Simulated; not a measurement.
**Rb2CdI4: the band gap up the ladder of functionals**

An exercise on one series of results from a longer session: the logs are not shown, and one member is left open.

Code: an electronic-structure code. PAW datasets, plane waves. No spin polarisation and no zero-point or thermal motion.

## The cell

The cell was relaxed beforehand with r2SCAN.

The symmetry is P2_1/m (No. 11, monoclinic); conventional cell a = 8.264 Å, b = 8.365 Å, c = 10.109 Å, β = 108.2°, 47.41 Å³ an atom. Around Rb lie 6 I at 3.68–3.79 Å; around Rb lie 6 I at 3.73–3.80 Å; around Cd lie 4 I at 2.79–2.81 Å; around I lie 1 Cd at 2.79 Å and 2 Rb at 3.72–3.75 Å; around I lie 1 Cd at 2.81 Å and 4 Rb at 3.74–3.80 Å.

Structure file:

```xyz
14
Lattice="8.2635 0.0000 0.0266 0.0000 8.3653 0.0000 -3.1939 0.0000 9.5911" Properties=species:S:1:pos:R:3 pbc="T T T"
Rb    0.0543    2.0913    5.3333
Rb    5.0152    6.2740    4.2844
Rb    1.8994    2.0913    0.6259
Rb    3.1701    6.2740    8.9918
Cd    4.1724    2.0913    6.7190
Cd    0.8972    6.2740    2.8987
I     3.5309    2.0913    3.9989
I     1.5387    6.2740    5.6188
I     7.4524    0.0641    2.3348
I    -2.3829    8.3012    7.2829
I    -2.3829    4.2468    7.2829
I     7.4524    4.1185    2.3348
I     1.9950    2.0913    8.4657
I     3.0746    6.2740    1.1520
```

Set-up of the first run:

input.yaml

```yaml
crystal:
  lattice:
    - [8.2634676292, 0.0, 0.0265807314]
    - [0.0, 8.3653051268, 0.0]
    - [-3.1939242896, 0.0, 9.5911416621]
  atoms:
    - { symbol: Rb, position: [0.2212612696, 0.25, 0.555449296] }
    - { symbol: Rb, position: [0.7787387304, 0.75, 0.444550704] }
    - { symbol: Rb, position: [0.2548108356, 0.25, 0.0645538007] }
    - { symbol: Rb, position: [0.7451891644, 0.75, 0.9354461993] }
    - { symbol: Cd, position: [0.7748553954, 0.25, 0.6983951727] }
    - { symbol: Cd, position: [0.2251446046, 0.75, 0.3016048273] }
    - { symbol: I, position: [0.5878107473, 0.25, 0.4153094127] }
    - { symbol: I, position: [0.4121892527, 0.75, 0.5846905873] }
    - { symbol: I, position: [0.9948745227, 0.0076665314, 0.2406792096] }
    - { symbol: I, position: [0.0051254773, 0.9923334686, 0.7593207904] }
    - { symbol: I, position: [0.0051254773, 0.5076665314, 0.7593207904] }
    - { symbol: I, position: [0.9948745227, 0.4923334686, 0.2406792096] }
    - { symbol: I, position: [0.581953372, 0.25, 0.8810439344] }
    - { symbol: I, position: [0.418046628, 0.75, 0.1189560656] }
kpoints:
  mp_grid: { grid: [4, 4, 4] }
  band_path:
    path:
      - [0.0, 0.0, 0.0]
      - [0.0, 0.5, 0.0]
      - [-1.297856974731e-20, 0.5, 0.5]
      - [-1.297856974731e-20, 0.0, 0.5]
      - [0.0, 0.0, 0.0]
      - [-0.5, 0.0, 0.5]
      - [-0.5, 0.5, 0.5]
      - [0.0, 0.5, 0.0]
      - [-0.5, 0.5, 1.068626287413e-16]
      - [-0.5, 0.0, 1.068626287413e-16]
      - [0.0, 0.0, 0.0]
    npoints: 10
hamiltonian:
  xc: pbe
scf:
  occupations: { method: fermi_dirac, width: 0.02 }
  n_extra_bands: 7
output:
  forces: true
  stress: true
  eigenvalues: true
```

Among the steps run: Band structure with PBE; r2SCAN at the same geometry; Single point with HSE06; PBE+SOC; PBE0.

One table of the session follows, with a row left open; its other results are not shown here.

| level | gap (eV) |
| --- | --- |
| PBE | 2.85 |
| r2SCAN | ? |
| HSE06 | 3.86 |
| PBE+SOC | 2.62 |
| PBE0 | 4.55 |

Q: Estimate the row for r2SCAN from the others.

**Answer.** gap (eV): 3.38. In the column «gap (eV)» it lies between PBE (2.85) and HSE06 (3.86).

Meshes: PBE 4×4×4, r2SCAN 4×4×4, HSE06 2×2×2, PBE+SOC 4×4×4, PBE0 2×2×2

PBE reaches 74 % of the HSE06 value, and r2SCAN 88 %. PBE0 lies 0.69 eV above HSE06, which differs from it by screening the long-range exchange.

To keep in mind: Warnings in the runs' records: stress scf threshold loose, stress exchange threshold loose.

Time and hardware: 5 timed runs behind this (inputs of 14 atoms) needed 9.7 s to 2.3 min of wall time each (median 31 s), on one NVIDIA H100 GPU, with 2 threads of AMD EPYC 7R13 (Zen 3). Among them: PBE band structure, 9.7 s; r2SCAN single point, 18 s; PBE0 single point, 2.3 min; HSE06 single point, 2.3 min. The times give a sense of scale, and aren't a controlled comparison. The hosts were shared, and the program was a development build.
